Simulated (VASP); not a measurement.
# HgS (F-43m) in VASP: notebook

One crystal, HgS, is run at these levels: BEEF-vdW, vdW-DF-cx, optB86b-vdW, PBE; tasks: relaxation of cell and atoms, single point.

Everything below comes from runs of VASP 6.6.1. Logs are shortened: lines on timing, memory, paths and dates and some standing lists are left out, and cuts for length are marked.

## (1) The structure

Symmetry: F-43m, No. 216, cubic system. Conventional cell: a = 5.852 Å, b = 5.852 Å, c = 5.852 Å, α = 90.00°, β = 90.00°, γ = 90.00°. Hg (site symmetry -43m) is surrounded by 4 S at 2.53 Å. S (site symmetry -43m) has 4 Hg at 2.53 Å as nearest neighbours.

Measurements of this composition are mostly on another form, of space group No. 152.

## (2) Relaxation of cell and atoms, BEEF-vdW

INCAR

```
SYSTEM = HgS
PREC = Accurate ; ENCUT = 600
EDIFF = 1E-7 ; ISMEAR = -1
SIGMA = 0.05 ; LREAL = .FALSE.
LASPH = .TRUE. ; NELM = 80
ALGO = Normal ; ISIF = 3
LWAVE = .FALSE. ; LCHARG = .FALSE.
GGA = BF ; LUSE_VDW = .TRUE.
ZAB_VDW = -1.8867 ; IBRION = 2
NSW = 40 ; EDIFFG = -0.02
```

KPOINTS

```
regular mesh
0
G
  8 8 8
  0 0 0
```

POSCAR

```
HgS
1.0
    0.0000000000      2.9258500000      2.9258500000
    2.9258500000      0.0000000000      2.9258500000
    2.9258500000      2.9258500000      0.0000000000
Hg S
1 1
Direct
    0.0000000000      0.0000000000      0.0000000000
    0.7500000000      0.7500000000      0.7500000000
```

Potentials or basis: VASP PAW PBE potentials, release 64 (Hg, S).

Started as:

```sh
cat potpaw_PBE.64/Hg/POTCAR potpaw_PBE.64/S/POTCAR > POTCAR
mpirun -np 1 vasp_std > vasp.out
```

OUTCAR:

```text
SYSTEM = HgS
   PREC = Accurate
   ENCUT = 600
   EDIFF = 1E-7
   ISMEAR = -1
   LREAL = .FALSE.
   LASPH = .TRUE.
   NELM = 80
   ISIF = 3
   GGA = BF
   IBRION = 2
   NSW = 40
   EDIFFG = -0.02

 ion  position               nearest neighbor table
   1  0.000  0.000  0.000-   2 2.53   2 2.53   2 2.53   2 2.53
   2  0.750  0.750  0.750-   1 2.53   1 2.53   1 2.53   1 2.53

  LATTYP: Found a face centered cubic cell.
 ALAT       =     5.8517000000

  Lattice vectors:

 A1 = (   0.0000000000,   2.9258500000,   2.9258500000)
 A2 = (   2.9258500000,   0.0000000000,   2.9258500000)
 A3 = (   2.9258500000,   2.9258500000,   0.0000000000)

Analysis of symmetry for initial positions (statically):
=====================================================================
 Subroutine PRICEL returns:
 Original cell was already a primitive cell.

 Routine SETGRP: Setting up the symmetry group for a
 face centered cubic supercell.

 Subroutine GETGRP returns: Found 24 space group operations
 (whereof 24 operations were pure point group operations)
 out of a pool of 48 trial point group operations.

The static configuration has the point symmetry T_d .

Analysis of symmetry for dynamics (positions and initial velocities):
=====================================================================
 Subroutine PRICEL returns:
 Original cell was already a primitive cell.

 Routine SETGRP: Setting up the symmetry group for a
 face centered cubic supercell.

 Subroutine GETGRP returns: Found 24 space group operations
 (whereof 24 operations were pure point group operations)
 out of a pool of 48 trial point group operations.

The dynamic configuration has the point symmetry T_d .

 Subroutine INISYM returns: Found 24 space group operations
 (whereof 24 operations are pure point group operations),
 and found     1 'primitive' translations

----------------------------------------------------------------------------------------

                                     Primitive cell

  volume of cell :      50.0941

  direct lattice vectors                    reciprocal lattice vectors
     0.000000000  2.925850000  2.925850000    -0.170890510  0.170890510  0.170890510
     2.925850000  0.000000000  2.925850000     0.170890510 -0.170890510  0.170890510
     2.925850000  2.925850000  0.000000000     0.170890510  0.170890510 -0.170890510

  length of vectors
     4.137776751  4.137776751  4.137776751     0.295991047  0.295991047  0.295991047

  position of ions in fractional coordinates (direct lattice)
     0.000000000  0.000000000  0.000000000
     0.750000000  0.750000000  0.750000000

  ion indices of the primitive-cell ions
   primitive index   ion index
                 1           1
                 2           2

----------------------------------------------------------------------------------------

 KPOINTS: regular mesh

Automatic generation of k-mesh.
 Grid dimensions read from file:
 generate k-points for:    8    8    8

 Generating k-lattice:

  Cartesian coordinates                     Fractional coordinates (reciprocal lattice)
    -0.021361314  0.021361314  0.021361314     0.125000000  0.000000000  0.000000000
     0.021361314 -0.021361314  0.021361314     0.000000000  0.125000000  0.000000000
     0.021361314  0.021361314 -0.021361314     0.000000000  0.000000000  0.125000000

  Length of vectors
     0.036998881  0.036998881  0.036998881

  Shift w.r.t. Gamma in fractional coordinates (k-lattice)
     0.000000000  0.000000000  0.000000000

 Subroutine IBZKPT returns following result:
 ===========================================

 Found     29 irreducible k-points:

 Following reciprocal coordinates:
            Coordinates               Weight
  0.000000  0.000000  0.000000      1.000000
  0.125000  0.000000  0.000000      8.000000
  0.250000  0.000000  0.000000      8.000000
  0.375000  0.000000  0.000000      8.000000
  0.500000  0.000000  0.000000      4.000000
  0.125000  0.125000  0.000000      6.000000
[... 16 lines left out ...]
  0.500000  0.250000  0.125000     48.000000
 -0.375000  0.250000  0.125000     24.000000
 [... further k-points ...]
   k-points           NKPTS =     29   k-points in BZ     NKDIM =     29   number of bands    NBANDS=     13
   number of dos      NEDOS =    301   number of ions     NIONS =      2
   total plane-waves  NPLWV =  46656
   dimension x,y,z NGX =    36 NGY =   36 NGZ =   36
   dimension x,y,z NGXF=    72 NGYF=   72 NGZF=   72
   ions per type =               1   1
   NGX,Y,Z   is equivalent  to a cutoff of  14.46, 14.46, 14.46 a.u.
   NGXF,Y,Z  is equivalent  to a cutoff of  28.93, 28.93, 28.93 a.u.
 SYSTEM =  HgS
   PREC   = accura    normal or accurate (medium, high low for compatibility)
   ISTART =      0    job   : 0-new  1-cont  2-samecut
   ICHARG =      2    charge: 1-file 2-atom 10-const
   ISPIN  =      1    spin polarized calculation?
   LNONCOLLINEAR =      F non collinear calculations
   LSORBIT =      F    spin-orbit coupling
   LASPH  =      T    aspherical Exc in radial PAW
   ENCUT  =  600.0 eV  44.10 Ry    6.64 a.u.   8.26  8.26  8.26*2*pi/ulx,y,z
   NELM   =     80;   NELMIN=  2; NELMDL= -5     # of ELM steps
   EDIFF  = 0.1E-06   stopping-criterion for ELM
   LREAL  =      F    real-space projection
   EDIFFG = -.2E-01   stopping-criterion for IOM
   NSW    =     40    number of steps for IOM
   IBRION =      2    ionic relax: 0-MD 1-quasi-New 2-CG
   NFREE  =      1    steps in history (QN), initial steepest desc. (CG)
   ISIF   =      3    stress and relaxation
   ISYM   =      2    0-nonsym 1-usesym 2-fastsym
   POTIM  = 0.5000    time-step for ionic-motion
   TEBEG  =    0.0;   TEEND  =   0.0 temperature during run
   PSTRESS=    0.0 pullay stress
   NELECT =      18.0000    total number of electrons
   NUPDOWN=      -1.0000    fix difference up-down
   EMIN   =  10.00;   EMAX   =-10.00  energy-range for DOS
   EFERMI =   0.00;   METHOD = LEGACY
   ISMEAR =    -1;   SIGMA  =   0.05  broadening in eV -4-tet -1-fermi 0-gaus
   EFERMI_NEDOS =   21; number of points for ismear=-14 and -15
   IALGO  =     38    algorithm
   IMIX   =      4    mixing-type and parameters
     AMIX     =   0.40;   BMIX     =  1.00
     AMIX_MAG =   1.60;   BMIX_MAG =  1.00
  volume/ion in A,a.u.               =      25.05       169.03
  Fermi-wavevector in a.u.,A,eV,Ry     =   1.163868  2.199391 18.430288  1.354588
  Thomas-Fermi vector in A             =   2.300412
   LORBIT       =      0    0 simple, 1 ext, 2 COOP (PROOUT), +10 PAW based schemes
   GGA     = BF    functional components
   LHFCALC =     F    Hartree Fock is set to
   AEXX    =    0.0000 exact exchange contribution
   IVDW_NL    =     1    kernel type
   BPARAM     = 6.3000
   IVDW    =     0    specifies the selected vdW correction
   LEPSILON=     F    determine dielectric tensor
   LRPA    =     F    only Hartree local field effects (RPA)
 conjugate gradient relaxation of ions
 non-spin polarized calculation
  energy-cutoff  :      600.00
  volume of cell :       50.09
 maximum number of plane-waves:      1700
 NGX is ok and might be reduce to    36
   NGX = 17   NGY = 17   NGZ = 17

--------------------------------------- Ionic step        1  -------------------------------------------

 number of electron      18.0000000 magnetization

 Free energy of the ion-electron system (eV)
  ---------------------------------------------------
  ext. energy  EPLUGINS =         0.00000000
  ---------------------------------------------------
  free energy    TOTEN  =        -0.13930967 eV

  energy without entropy =       -0.13867567  energy(sigma->0) =       -0.13899267

------------------------ aborting loop because EDIFF is reached ----------------------------------------

  FORCE on cell =-STRESS in cart. coord.  units (eV):
  Direction    XX          YY          ZZ          XY          YZ          ZX
  --------------------------------------------------------------------------------------
  -------------------------------------------------------------------------------------
  Total        1.9521382      1.9521382      1.9521382      0.0000000      0.0000000      0.0000000
  in kB       62.4359850     62.4359850     62.4359850      0.0000000      0.0000000      0.0000000
  external PRESSURE =      62.4359850 kB  Pullay stress =       0.0000000 kB

 VOLUME and BASIS-vectors are now :
 -----------------------------------------------------------------------------
  energy-cutoff  :      600.00
  volume of cell :       50.09
      direct lattice vectors                 reciprocal lattice vectors
     0.000000000  2.925850000  2.925850000    -0.170890510  0.170890510  0.170890510
     2.925850000  0.000000000  2.925850000     0.170890510 -0.170890510  0.170890510
     2.925850000  2.925850000  0.000000000     0.170890510  0.170890510 -0.170890510
[... 46 lines left out ...]
  FREE ENERGIE OF THE ION-ELECTRON SYSTEM (eV)
  ---------------------------------------------------
  free  energy   TOTEN  =        -0.2298024680 eV

  energy  without entropy=       -0.2290646264  energy(sigma->0) =       -0.22943355

Total vdW correction in eV:      3.0286763

--------------------------------------- Ionic step        3  -------------------------------------------

 number of electron      18.0000000 magnetization

 Free energy of the ion-electron system (eV)
  ---------------------------------------------------
  ext. energy  EPLUGINS =         0.00000000
  ---------------------------------------------------
  free energy    TOTEN  =        -0.23744241 eV

  energy without entropy =       -0.23672797  energy(sigma->0) =       -0.23708519

 E-fermi :   0.9293     XC(G=0):  -8.8723

 val. band max:        0.8569025919   @ k =   0.0000   0.0000   0.0000
 cond. band min:       1.6328654983   @ k =   0.1250   0.0000   0.0000
 fundamental gap:      0.7759629063
 Fermi energy:         0.9292916790

 k-point     1 :       0.0000    0.0000    0.0000
  band No.  band energies     occupation
      1     -11.6280      2.00000
      2      -5.6771      2.00000
      3      -5.6771      2.00000
      4      -5.6771      2.00000
      5      -5.0142      2.00000
      6      -5.0142      2.00000
      7       0.3932      1.99996
      8       0.8569      1.61931
      9       0.8569      1.61931
     10       0.8569      1.61931
     11       7.1884      0.00000
     12       7.1884      0.00000
     13       7.1884      0.00000

 k-point     2 :       0.1250    0.0000    0.0000
  band No.  band energies     occupation
      1     -11.5704      2.00000
      2      -5.6486      2.00000
      3      -5.6486      2.00000
      4      -5.6408      2.00000
      5      -5.0157      2.00000
      6      -5.0157      2.00000
      7      -0.5659      2.00000
      8       0.7390      1.95647
      9       0.7390      1.95647
     10       1.6329      0.00000
     11       6.7872      0.00000
[... 339 lines left out ...]
 k-point    24 :      -0.3750    0.2500    0.1250
  band No.  band energies     occupation
      1     -11.1550      2.00000
      2      -5.4671      2.00000
      3      -5.4161      2.00000
      4      -5.0509      2.00000
      5      -4.9860      2.00000
      6      -4.6179      2.00000
      7      -3.5978      2.00000
      8      -0.9933      2.00000
      9      -0.3142      2.00000
     10       3.7111      0.00000
     11       6.7452      0.00000
     12       7.5488      0.00000
     13       8.9004      0.00000

 [... further k-points ...]

------------------------ aborting loop because EDIFF is reached ----------------------------------------

  FORCE on cell =-STRESS in cart. coord.  units (eV):
  Direction    XX          YY          ZZ          XY          YZ          ZX
  --------------------------------------------------------------------------------------
  -------------------------------------------------------------------------------------
  Total        0.0097792      0.0097792      0.0097792      0.0000000     -0.0000000      0.0000000
  in kB        0.2814368      0.2814368      0.2814368      0.0000000     -0.0000000      0.0000000
  external PRESSURE =       0.2814368 kB  Pullay stress =       0.0000000 kB

 VOLUME and BASIS-vectors are now :
 -----------------------------------------------------------------------------
  energy-cutoff  :      600.00
  volume of cell :       55.67
      direct lattice vectors                 reciprocal lattice vectors
    -0.000000000  3.030638534  3.030638534    -0.164981734  0.164981734  0.164981734
     3.030638534  0.000000000  3.030638534     0.164981734 -0.164981734  0.164981734
     3.030638534  3.030638534  0.000000000     0.164981734  0.164981734 -0.164981734

 POSITION                                       TOTAL-FORCE (eV/Angst)
 -----------------------------------------------------------------------------------
      0.00000      0.00000      0.00000        -0.000000     -0.000000     -0.000000
      4.54596      4.54596      4.54596         0.000000      0.000000      0.000000
 -----------------------------------------------------------------------------------
    total drift:                               -0.000000     -0.000000     -0.000000

  FREE ENERGIE OF THE ION-ELECTRON SYSTEM (eV)
  ---------------------------------------------------
  free  energy   TOTEN  =        -0.2374424138 eV

  energy  without entropy=       -0.2367279661  energy(sigma->0) =       -0.23708519

Total vdW correction in eV:      2.9914515

 reached required accuracy - stopping structural energy minimisation
```

It took 3.1 min on 1 thread of Intel Xeon 6975P-C (Granite Rapids), shared host; peak memory 0.48 GiB.

What came out:

| Property | Result |
| --- | --- |
| Free energy | -0.2374 eV |
| Relaxed volume | 27.84 Å³/atom |
| Relaxed cell | a = 4.286 Å, b = 4.286 Å, c = 4.286 Å, α = 60.00°, β = 60.00°, γ = 60.00° |
| Space group after relaxing (to 0.05 Å) | F-43m (No. 216) |
| Energy gained by relaxing | 49.1 meV/atom |
| Ionic steps | 3 |
| Pressure after relaxing | 0.0 GPa |
| Band gap on the k mesh | none (metal or under the smearing width) |

Step by step:
```tsv
step	energy change (eV)	largest force (eV/Å)	pressure (GPa)	volume (Å³)
1	0.0000	0.0000	6.24	50.09
2	-0.0905	0.0000	-1.31	57.51
3	-0.0981	0.0000	0.03	55.67
```

Final structure:
```xyz
2
Lattice="0.0000 3.0306 3.0306 3.0306 0.0000 3.0306 3.0306 3.0306 0.0000" Properties=species:S:1:pos:R:3 pbc="T T T"
Hg    0.0000    0.0000    0.0000
S     4.5460    4.5460    4.5460
```

Levels at points of the mesh, in eV from the Fermi level:
```tsv
k point	band 6	band 7	band 8	band 9	band 10	band 11	band 12	band 13
(0.00, 0.00, 0.00)	-5.94	-0.54	-0.07	-0.07	-0.07	6.26	6.26	6.26
(0.50, 0.00, 0.00)	-5.63	-4.72	-0.83	-0.83	1.60	6.74	6.89	6.89
(0.50, 0.50, 0.00)	-5.61	-4.37	-1.91	-1.91	3.07	3.72	8.47	9.80
```

Caveat: the PAW data sets were made with another functional, which shifts forces and pressure a little; the volume moved by +11 % from the deposited cell, more than functionals usually miss.

## (3) Relaxation of cell and atoms, vdW-DF-cx

INCAR

```
PREC = Accurate ; ENCUT = 600
EDIFF = 1E-7 ; ISMEAR = -1
SIGMA = 0.05 ; LREAL = F
LASPH = T ; NELM = 80
ALGO = Fast ; ISIF = 3
LWAVE = F ; LCHARG = F
GGA = CX ; LUSE_VDW = T
AGGAC = 0.0 ; IBRION = 2
NSW = 60 ; EDIFFG = -0.005
```

KPOINTS

```
Automatic mesh
0
Gamma
  8 8 8
```

POSCAR is that of step 2.

Potentials or basis: VASP PAW PBE potentials, release 64 (Hg, S).

Started as:

```sh
cat potpaw_PBE.64/Hg/POTCAR potpaw_PBE.64/S/POTCAR > POTCAR
mpirun -np 1 vasp_std > vasp.out
```

OUTCAR:

```text
PREC = Accurate
   ENCUT = 600
   EDIFF = 1E-7
   ISMEAR = -1
   LREAL = F
   LASPH = T
   NELM = 80
   ISIF = 3
   GGA = CX
   IBRION = 2
   NSW = 60
   EDIFFG = -0.005

 ion  position               nearest neighbor table
   1  0.000  0.000  0.000-   2 2.53   2 2.53   2 2.53   2 2.53
   2  0.750  0.750  0.750-   1 2.53   1 2.53   1 2.53   1 2.53

  LATTYP: Found a face centered cubic cell.
 ALAT       =     5.8517000000

  Lattice vectors:

 A1 = (   0.0000000000,   2.9258500000,   2.9258500000)
 A2 = (   2.9258500000,   0.0000000000,   2.9258500000)
 A3 = (   2.9258500000,   2.9258500000,   0.0000000000)

Analysis of symmetry for initial positions (statically):
=====================================================================
 Subroutine PRICEL returns:
[... 270 lines left out ...]
 k-point     1 :       0.0000    0.0000    0.0000
  band No.  band energies     occupation
      1     -11.3162      2.00000
      2      -5.1945      2.00000
      3      -5.1945      2.00000
      4      -5.1945      2.00000
      5      -4.3518      2.00000
      6      -4.3518      2.00000
      7       1.1302      1.99999
      8       1.7068      1.54009
      9       1.7068      1.54009
     10       1.7068      1.54009
     11       7.7141      0.00000
     12       7.7141      0.00000
     13       7.7141      0.00000
[... 354 lines left out ...]
  band No.  band energies     occupation
      1     -10.7164      2.00000
      2      -4.9503      2.00000
      3      -4.8773      2.00000
      4      -4.4189      2.00000
      5      -4.3234      2.00000
      6      -3.9157      2.00000
      7      -3.2979      2.00000
      8      -0.4930      2.00000
      9       0.2958      2.00000
     10       4.5640      0.00000
     11       7.3047      0.00000
     12       8.2426      0.00000
     13       9.6516      0.00000

 [... further k-points ...]

------------------------ aborting loop because EDIFF is reached ----------------------------------------

  FORCE on cell =-STRESS in cart. coord.  units (eV):
  Direction    XX          YY          ZZ          XY          YZ          ZX
  --------------------------------------------------------------------------------------
  -------------------------------------------------------------------------------------
  Total       -0.0051122     -0.0051122     -0.0051122     -0.0000000      0.0000000      0.0000000
  in kB       -0.1581709     -0.1581709     -0.1581709     -0.0000000      0.0000000      0.0000000
  external PRESSURE =      -0.1581709 kB  Pullay stress =       0.0000000 kB
[... 21 lines left out ...]
  energy  without entropy=       -0.4656140305  energy(sigma->0) =       -0.46593413

Total vdW correction in eV:      3.0175558

 reached required accuracy - stopping structural energy minimisation
```

CONTCAR:

```text
HgS
   1.00000000000000
    -0.0000000000000000    2.9583842186199649    2.9583842186199649
     2.9583842186199649    0.0000000000000000    2.9583842186199649
     2.9583842186199649    2.9583842186199649    0.0000000000000000
  Hg              S
     1     1
Direct
     0.0000000000000000    0.0000000000000000    0.0000000000000000
     0.7500000000000000    0.7500000000000000    0.7500000000000000

  0.00000000E+00  0.00000000E+00  0.00000000E+00
  0.00000000E+00  0.00000000E+00  0.00000000E+00
```

Wall time 3.2 min (1 thread of Intel Xeon 6975P-C (Granite Rapids), shared host); peak memory 0.48 GiB.

What came out:

```yaml
Free_energy: -0.4663 eV
Relaxed_volume: 25.89 Å³/atom
Relaxed_cell: a = 4.184 Å, b = 4.184 Å, c = 4.184 Å, α = 60.00°, β = 60.00°, γ = 60.00°
Space_group_after_relaxing_to_0.05_Å: F-43m (No. 216)
Energy_gained_by_relaxing: 5.3 meV/atom
Ionic_steps: 3
Pressure_after_relaxing: 0.0 GPa
Band_gap_on_the_k_mesh: none (metal or under the smearing width)
```

Step by step:
| step | energy change (eV) | largest force (eV/Å) | pressure (GPa) | volume (Å³) |
| --- | --- | --- | --- | --- |
| 1 | 0.0000 | 0.0000 | 2.10 | 50.09 |
| 2 | -0.0089 | 0.0000 | -0.77 | 52.51 |
| 3 | -0.0107 | 0.0000 | -0.02 | 51.78 |

Final structure:
```
Hg S
1.0
     0.00000    2.95838    2.95838
     2.95838    0.00000    2.95838
     2.95838    2.95838    0.00000
Hg S
1 1
Direct
  0.00000 0.00000 0.00000
  0.75000 0.75000 0.75000
```

Caveat: the PAW data sets were made with another functional, which shifts forces and pressure a little. Spin-orbit coupling is left out, which matters for the levels of Hg.

(Continued in part 2 of 2.)
